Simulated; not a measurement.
## Al2O3 (R-3), zone-centre modes

Computed with DFT r2SCAN, scalar-relativistic, plane waves, PAW. Settings: plane waves to 500 eV, k-mesh 6×6×6 (Γ-centred), Gaussian smearing 0.05 eV. No spin polarisation.

The starting cell (relaxed at this level; this form isn't the usual structure):

```
Al O
1.0
     2.40092    1.38617    4.46845
    -2.40092    1.38617    4.46845
     0.00000   -2.77235    4.46845
Al O
4 6
Cartesian
  0.0000 0.0000 0.0000
  0.0000 0.0000 6.7027
  0.0000 0.0000 9.2933
  0.0000 0.0000 4.1120
  0.6930 -1.2992 5.4717
  1.4716 -0.0495 7.9336
  -0.7786 -1.2497 7.9336
  0.7786 1.2497 5.4717
  -1.4716 0.0495 5.4717
  -0.6930 1.2992 7.9336
```

Harmonic modes by finite displacements of 0.02 Å, without the LO–TO term.

(1) At this geometry, is the structure stable against these modes?

(2) List the wavenumbers in cm⁻¹.

## Answers

(1) Yes: no mode is imaginary beyond 10 cm⁻¹, and only the three translations lie near zero.

(2) 0, 0, 0, 283, 330, 330, 330, 385, 385, 386, 386, 452, 468, 468, 521, 521, 534, 534, 541, 543, 580, 580, 612, 638, 700, 700, 711, 711, 730, 751.

Cost: a run of the r2SCAN phonon calculation behind this took 6.2 min of wall time on 2 threads of Arm Neoverse V2, with a peak memory of 1.4 GiB. Launch command: `dft run input.yaml --threads 2 --pin off --max-ram 5120MiB --backend cpu --events-out ev --progress --plain --runs-dir out`. The host was shared with other jobs. The program was a development build.
